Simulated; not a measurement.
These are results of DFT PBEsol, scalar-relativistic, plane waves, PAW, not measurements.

Cutoff 420 eV; k points 9×9×8 on the computed 5-atom cell (Γ-centred); Gaussian smearing, width 0.10 eV; no spin polarisation.

Structure with the computed forces (eV/Å) in the last three columns:

```xyz
5
Lattice="4.3932 0.0000 0.0000 -2.1966 3.8046 0.0000 0.0000 0.0000 4.6990" Properties=species:S:1:pos:R:3:forces:R:3 pbc="T T T" pressure_GPa=-1.78
Sr    0.0000    0.0000    0.0000    0.0000    0.0000    0.0000
Ga    0.0000    2.5364    2.1879    0.0000    0.0000    0.0680
Ga    2.1966    1.2682    2.5111    0.0000    0.0000   -0.0680
H     0.0000    2.5364    0.5014    0.0000    0.0000   -0.0980
H     2.1966    1.2682    4.1976    0.0000    0.0000    0.0980
```

Stress tensor (GPa, compression positive):

```
-1.96  0.00  0.00
 0.00 -1.96  0.00
 0.00  0.00 -1.42
```

Run time: the PBEsol single point behind this (5 atoms in its input) took 9.7 s (wall time) on one thread (processor not recorded). The program was a development build.
